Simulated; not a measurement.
ScO2H (Cmc2_1) from a database of computed structures at its r2SCAN+rVV10 geometry, run at 2 levels of theory. Calculated for a static, non-magnetic cell.

The HSE06 input:
```yaml
crystal:
  lattice:
    - [1.6212440952, -6.4351036649, 0.0]
    - [1.6212440952, 6.4351036649, 0.0]
    - [0.0, 0.0, 4.0206888909]
  atoms:
    - { symbol: Sc, position: [0.324184163, 0.675815837, 0.7488344172] }
    - { symbol: Sc, position: [0.675815837, 0.324184163, 0.2488344172] }
    - { symbol: H, position: [0.9839721377, 0.0160278623, 0.5683700437] }
    - { symbol: H, position: [0.0160278623, 0.9839721377, 0.0683700437] }
    - { symbol: O, position: [0.7148878964, 0.2851121036, 0.748124531] }
    - { symbol: O, position: [0.2851121036, 0.7148878964, 0.248124531] }
    - { symbol: O, position: [0.9303730726, 0.0696269274, 0.7452720182] }
    - { symbol: O, position: [0.0696269274, 0.9303730726, 0.2452720182] }
kpoints:
  mp_grid: { grid: [6, 6, 4] }
  band_path:
    path:
      - [0.0, 0.0, 0.0]
      - [-0.5, 0.5, 0.0]
      - [-0.2658681292, 0.7341318708, 0.0]
      - [0.2658681292, 0.2658681292, 0.0]
      - [0.0, 0.0, 0.5]
      - [0.2658681292, 0.2658681292, 0.5]
      - [-0.2658681292, 0.7341318708, 0.5]
      - [-0.5, 0.5, 0.5]
      - [0.0, 0.5, 0.0]
    npoints: 1
hamiltonian:
  xc: hse06
scf:
  occupations: { method: fixed }
  n_extra_bands: 6
output:
  forces: true
  stress: true
  eigenvalues: true
```

Main results, then, where recorded, the levels near the gap in eV from the Fermi energy (columns number the bands from 0), one row a point of the path (Γ, Y, C₀, Σ₀, Z, A₀, E₀, T, S):
```
Crystal: 8 atoms, lattice volume = 83.895 Å³
Symmetry: 4 space group operations
Space group: Cmc21 (ITA 36)
```
```
Basis set: ecut = 420 eV, 1637 PW (Γ), FFT grids on a1+a2, a2, a3
k-points: 39 of 144 (time reversal used)
Exchange kernel: α = 0.2500, screened, ω = 0.2079 Å⁻¹, Wigner–Seitz truncation, v(0) = 1042.2974 eV·Å³, q-mesh 6×6×4
hybrid outer 1: dexx = +4.211e-2 eV, tail = 9.47e-5 eV
hybrid outer 2: dexx = +8.572e-6 eV, tail = 4.34e-8 eV, Δε = 5.22e-3 eV, ΔF = 2.31e-3 eV/Å
hybrid SCF converged: 2 outer / 15 inner (+3 warm-up)
Free energy (F): -6584.376869 eV
Fermi energy:    4.429664 eV
--- Forces (eV/Å), atoms counted from 1 ---
  atom   1  Sc      0.00000      0.05823    -0.01702
  atom   2  Sc      0.00000    -0.05823    -0.01702
  atom   3  H       0.00000      0.15802      0.13065
  atom   4  H       0.00000    -0.15802      0.13065
  atom   5  O       0.00000    -0.07741      0.00411
  atom   6  O       0.00000      0.07741      0.00411
  atom   7  O       0.00000    -0.10782    -0.11781
  atom   8  O       0.00000      0.10782    -0.11781
--- Stress (GPa, compression-positive) ---
        0.774291       0.000000       0.000000
        0.000000       0.422395       0.000000
        0.000000       0.000000       0.176341
  P = ⅓ Tr σ = 0.4577 GPa (4.577 kbar)
```
```tsv
band_20	band_21	band_22	band_23	band_24	band_25	band_26
-1.036	-0.697	-0.177	0.000	6.521	6.803	6.805
-1.387	-1.152	-0.085	0.000	6.318	6.797	7.185
-1.426	-1.062	-0.800	-0.765	6.619	6.999	7.804
-1.426	-1.062	-0.800	-0.765	6.619	6.999	7.804
-0.979	-0.979	-0.944	-0.944	6.631	6.631	7.817
-1.438	-1.438	-1.008	-1.008	7.142	7.142	7.776
-1.438	-1.438	-1.008	-1.008	7.142	7.142	7.776
-1.018	-1.018	-0.501	-0.501	6.568	6.568	7.927
-1.487	-1.031	-0.794	-0.791	6.700	6.908	7.873
```

HSE06 gives a direct gap of 6.32 eV at Y.

**Question.** Another run on the same cell gave
```
Basis set: ecut = 420 eV, 1637 PW (Γ), FFT grids on a1+a2, a2, a3
k-points: 39 of 144 (time reversal used)
hybrid outer 1: dexx = +5.479e-2 eV, tail = 1.01e-4 eV
hybrid outer 2: dexx = +1.178e-5 eV, tail = 5.57e-8 eV, Δε = 5.22e-3 eV, ΔF = 7.31e-3 eV/Å
hybrid SCF converged: 2 outer / 16 inner (+3 warm-up)
Free energy (F): -6585.231418 eV
Fermi energy:    4.035983 eV
--- Forces (eV/Å), atoms counted from 1 ---
  atom   1  Sc      0.00000      0.05379    -0.01655
  atom   2  Sc      0.00000    -0.05379    -0.01655
  atom   3  H       0.00000      0.15963      0.13478
  atom   4  H       0.00000    -0.15963      0.13478
  atom   5  O       0.00000    -0.07556      0.00444
  atom   6  O       0.00000      0.07556      0.00444
  atom   7  O       0.00000    -0.10629    -0.12277
  atom   8  O       0.00000      0.10629    -0.12277
--- Stress (GPa, compression-positive) ---
        0.743989       0.000000       0.000000
        0.000000       0.384186       0.000000
        0.000000       0.000000       0.160033
  P = ⅓ Tr σ = 0.4294 GPa (4.294 kbar)
```
```tsv
band_20	band_21	band_22	band_23	band_24	band_25	band_26
-1.044	-0.701	-0.174	0.000	7.292	7.558	7.575
-1.395	-1.166	-0.082	0.000	7.084	7.569	7.961
-1.438	-1.072	-0.807	-0.773	7.389	7.773	8.580
-1.438	-1.072	-0.807	-0.773	7.389	7.773	8.580
-0.985	-0.985	-0.954	-0.954	7.402	7.402	8.595
-1.452	-1.452	-1.020	-1.020	7.916	7.916	8.557
-1.452	-1.452	-1.020	-1.020	7.916	7.916	8.557
-1.024	-1.024	-0.505	-0.505	7.339	7.339	8.707
-1.500	-1.040	-0.801	-0.800	7.470	7.681	8.651
```
Which level of theory gave it?

**Answer.** It is PBE0, judged by the exchange loop and the size of the gap (a near hybrid could fit too), on 6×6×4; the blocks that differ from the first input, but for the band path:
```yaml
hamiltonian:
  xc: pbe0
```
The PBE0 gap is direct at Y: 7.08 eV. With the atoms held, the mean pressure is +0.4 GPa (compression positive). (The program warns that its thresholds are loose for a hybrid's stress.)

Totals of different functionals can't be compared.

The meshes of the hybrids are coarse, so their gaps aren't converged to the digits shown.

Timing: 5 timed runs behind this (inputs of 8 atoms) took 3.8 s to 1.8 min of wall time each (median 46 s), on 4 threads of AMD EPYC 9R45 (Zen 5). Of these: PBE band structure, 3.8 s; r2SCAN+rVV10 relaxation, 46 s; HSE06 single point, 98 s; PBE0 single point, 1.8 min. Launch command: `dft run input.yaml --threads 4 --pin off --max-ram 5529MiB --backend cpu --events-out ev --progress --plain --runs-dir out`. The times give a sense of scale, and aren't a controlled comparison. The hosts were shared, and the program was a development build.
